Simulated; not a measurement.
A run of the program:

File input.yaml:

```yaml
crystal:
  lattice:
    - [3.196, 0.0, 0.0]
    - [0.0, 3.196, 0.0]
    - [0.0, 0.0, 3.196]
  atoms:
    - { symbol: In, position: [0.5, 0.5, 0.5] }
    - { symbol: Rh, position: [0.0, 0.0, 0.0] }
kpoints:
  mp_grid: { grid: [8, 8, 8] }
scf:
  occupations: { method: fermi_dirac, width: 0.05 }
hamiltonian:
  xc: pbesol
  pseudopotentials: { kind: all_electron, lapw: { basis_error: 0.001 } }
output:
  forces: true
  stress: true
relax:
  f_tol: 0.02
  max_steps: 60
  cell: {}
```

Potentials or basis: all-electron LAPW, scalar-relativistic.

Run with:

```sh
$ dft run input.yaml --threads 1 --pin off --max-ram 3072MiB --backend cpu --events-out ev --progress --plain --runs-dir out
```

Hardware: 1 thread of Intel(R) Xeon(R) Processor @ 2.50GHz (Skylake/Cascade Lake) (shared host).

Q: How long does it take, and how much memory?

A: It took 70 s on 1 thread of Intel(R) Xeon(R) Processor @ 2.50GHz (Skylake/Cascade Lake), with other jobs on the host, peak memory 0.38 GiB. Counts: scf iterations 22, plane waves 365, k points 35, bands 29, ion steps 4.
